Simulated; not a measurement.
**Trends among crystals of one structure type (P-6m2)**

All 3 crystals share space group P-6m2 (No. 187) and the same kinds of sites, 2 atoms in the primitive cell. They are database entries and needn't be the stable phases. The set is a selection: crystals with unstable modes on a coarse mesh or in a metal were left out. Cells are relaxed by PAW under the functional.

Quantity: harmonic phonons by finite displacements (negative means unstable), on a 2×2×2 q mesh. Level: PBEsol, all-electron LAPW, scalar-relativistic.

```tsv
crystal	cell (conventional)	k mesh	smearing (eV)	highest mode (cm⁻¹)	lowest at M (cm⁻¹)	lowest at A (cm⁻¹)	lowest at L (cm⁻¹)	lowest optical at Γ (cm⁻¹)	highest at Γ (cm⁻¹)
LiMg	a = 3.111, c = 5.019 Å	12×12×8	0.08	312	121	73.7	122	150	312
LiPt	a = 2.722, c = 4.195 Å	16×16×10	0.08	476	106	38.9	111	204	434
TaP	a = 3.284, c = 3.314 Å	12×12×10	0.05	?	?	?	?	?	?
```

**Question.** What did the calculation give for TaP?

**Answer.** highest mode = 411 cm⁻¹, lowest at M = 107 cm⁻¹, lowest at A = 160 cm⁻¹, lowest at L = 140 cm⁻¹, lowest optical at Γ = 345 cm⁻¹, highest at Γ = 366 cm⁻¹.

Keep in mind: responses of metals move with mesh and smearing; no spin-orbit coupling on heavy atoms (LiPt, TaP).

Cost: 3 of the runs behind this (PBEsol phonon) took 5.9 to 85 min of wall time each, on 2 threads of Arm Neoverse V1 or Intel Xeon Platinum 8488C (Sapphire Rapids). Launch command of the longest: `dft run input.yaml --threads 2 --pin off --max-ram 5120MiB --backend cpu --events-out ev --progress --plain --runs-dir out`. The hosts were shared with other jobs. The program was a development build.
